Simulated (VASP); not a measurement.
The system is TiPbO3.

```
Pb Ti O
1.0
     3.96905    0.00000    0.00000
     0.00000    3.96905    0.00000
     0.00000    0.00000    3.96905
Pb Ti O
1 1 3
Direct
  0.00000 0.00000 0.00000
  0.50000 0.50000 0.50000
  0.00000 0.50000 0.50000
  0.50000 0.50000 0.00000
  0.50000 0.00000 0.50000
```

Measurements of this composition are mostly on another form, of space group No. 99.

```yaml
Program: VASP 6.6.1
Task: relaxation of cell and atoms
Functional: AM05
Potentials_or_basis: VASP PAW PBE potentials, release 64 (Pb_d, Ti_sv, O)
Cutoff: 600 eV
k_mesh: 7 × 7 × 7
Occupations: fermi-dirac, width 0.05 eV
Spin: no spin polarisation
```

At the start: pressure -5.9 GPa; volume 12.51 Å³/atom.

Question: Where does the relaxation end?

Answer: Over 3 steps the energy falls by 7.9 meV/atom and the volume is 12.09 Å³/atom (-3.3 %); space group Pm-3m (No. 221, to 0.05 Å).

Step by step:
```csv
step,energy change (eV),largest force (eV/Å),pressure (GPa),volume (Å³)
1,0.0000,0.0000,-5.86,62.53
2,-0.0014,0.0000,6.36,58.48
3,-0.0397,0.0000,0.01,60.44
```

Final structure:
```xyz
5
Lattice="3.9245 0.0000 0.0000 0.0000 3.9245 0.0000 0.0000 0.0000 3.9245" Properties=species:S:1:pos:R:3 pbc="T T T"
Pb    0.0000    0.0000    0.0000
Ti    1.9622    1.9622    1.9622
O     0.0000    1.9622    1.9622
O     1.9622    1.9622    0.0000
O     1.9622    0.0000    1.9622
```

Caveat: the PAW data sets were made with another functional, which shifts forces and pressure a little.

Time and hardware: the AM05 cell relaxation behind this (5 atoms in its input) needed 4.2 min (wall time) on one MPI rank of Intel Xeon Platinum 8259CL (Skylake/Cascade Lake). Launch command: `mpirun -np 1 vasp_std > vasp.out`. The host was shared with other jobs.
